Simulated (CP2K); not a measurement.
Runs of CP2K 2026.2 on SiO2 (Cristobalite). All rows change the cell; the cell of one of them follows. It takes space group P4_12_12 (No. 92, tetragonal). The conventional cell has a = 4.982 Å, b = 4.982 Å, c = 6.684 Å, α = 90.00°, β = 90.00°, γ = 90.00°. Si (site symmetry 2) is surrounded by 4 O at 1.57 to 1.60 Å. Around O (site symmetry 1) lie 2 Si at 1.57 to 1.60 Å. 

| cell | gap on the mesh (eV) | pressure (GPa) | largest force (eV/Å) |
| --- | --- | --- | --- |
| strain_c = -0.04 | (c) | 14.4 | (d) |
| strain_c = -0.02 | 6.65 | 10.2 | 0.93 |
| strain_c = 0.04 | 6.10 | (b) | 0.76 |
| strain_c = 0.02 | 6.30 | 2.9 | 0.40 |
| strain_c = 0 | 6.48 | 6.3 | 0.42 |
| strain_c = 0.06 | 5.89 | -3.0 | (a) |

Alike in all rows: task band structure; level PBE; potentials or basis POTENTIAL_UZH Si GTH-PBE-q4, O GTH-PBE-q6; DZVP-MOLOPT-PBE-GTH basis; no spin polarisation; k mesh 4 × 4 × 3; smearing fermi-dirac 0.05 eV.

Fill in the values left out.

(a) 1.07; (b) -0.2; (c) 6.79; (d) 1.70.

Caveats: the cell was measured hot, at 340 K; the basis of atomic orbitals isn't converged, which shifts pressures, moduli and gaps; forces of over 1 eV/Å show positions far from the minimum, so gaps and moduli don't describe the material at rest (some runs).

Time and hardware: 6 timed runs behind this (PBE band structure; inputs of 12 atoms) took 54 to 56 s of wall time each (median 55 s), on one thread of Intel Xeon Platinum 8259CL (Skylake/Cascade Lake). Launch command: `OMP_NUM_THREADS=1 cp2k.psmp -i sio2_bands.inp -o sio2_bands.out`. The hosts were shared with other jobs, which can slow a run.
